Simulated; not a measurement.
Crystal: CeH2.

```
Ce H
1.0
     0.00000    2.79500    2.79500
     2.79500    0.00000    2.79500
     2.79500    2.79500    0.00000
Ce H
1 2
Direct
  0.00000 0.00000 0.00000
  0.75000 0.75000 0.75000
  0.25000 0.25000 0.25000
```

Alike in all runs: program unnamed; functional PBE; potentials or basis built-in PAW; cutoff 420 eV (not typed: the program's choice for these potentials); k mesh 8 × 8 × 8; occupations fermi-dirac, width 0.05 eV.

Starts and where they ended:

| start | free energy over the lowest (meV/atom) | net moment (μB) | site or absolute moments (μB) | gap |
| --- | --- | --- | --- | --- |
| collinear spin, random start of up to 1.17 μB | 0.0 | 1.00 | Ce +0.82; H +0.00 | none (metal or under the smearing width) |
| collinear spin, ferromagnetic start of up to 1 μB | 0.0 | 1.00 | Ce +0.82; H +0.00 | none (metal or under the smearing width) |
| no spin polarisation | 18.7 | - | - | none (metal or under the smearing width) |

Allowing spin polarisation gains 19 meV/atom. A still lower state may exist.

Caveats: without U or exact exchange the f levels are misplaced, which can close gaps and shift moments and volumes; the magnetic or orbital state may not be the lowest (some runs); spin-orbit coupling is left out, which moves the levels of the heavy elements (some runs).

Time and hardware: 3 timed runs behind this (PBE single point; inputs of 3 atoms) took 0.65 to 19 s of wall time each, on 2 threads of Arm Neoverse V2. Launch command: `dft run input.yaml --threads 2 --pin off --max-ram 5632MiB --backend cpu --events-out ev --progress --plain --runs-dir out`. The hosts were shared, so the times are rough. The program was a development build.
